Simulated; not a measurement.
## AgAu: the effect of functional

The system is AgAu.

```
CELL_PARAMETERS angstrom
1.42783 0.82436 4.63407
-1.42783 0.82436 4.63407
0.00000 -1.64872 4.63407
ATOMIC_POSITIONS crystal
Au 0.50000 0.50000 0.50000
Ag 0.00000 0.00000 0.00000
```

The cell comes from a database or a generator and needn't be the stable form of this composition.

The cell isn't the ideal one: volume scaled by 0.94.

Alike in all runs:

* Program: an electronic-structure code
* Task: single point
* Potentials or basis: built-in PAW
* k mesh: 11 × 11 × 11
* Occupations: fermi-dirac, width 0.05 eV
* Spin: no spin polarisation

```tsv
functional	cutoff	pressure (GPa)
LDA	420 eV (not typed: the program's choice for these potentials)	?
PBEsol	420 eV (not typed: the program's choice for these potentials)	4.1
r2SCAN	500 eV (not typed: the program's choice for these potentials)	9.1
```

Task: What does the run with functional LDA give?

Result: Pressure -0.9 GPa.

Caveats: the PAW data sets come from PBE, with cores solved anew for the run's functional, which leaves a small shift of forces and pressure.

Runs at the PBE level aren't shown here.

Wall times with 2 atoms in the input: LDA single point, 4.4 s; PBEsol single point, 4.6 s; r2SCAN single point, 9.2 s. They ran on one thread of Intel Xeon at 2.3 GHz. Each time covers all that its run computed. The hosts were shared with other jobs. The program was a development build.
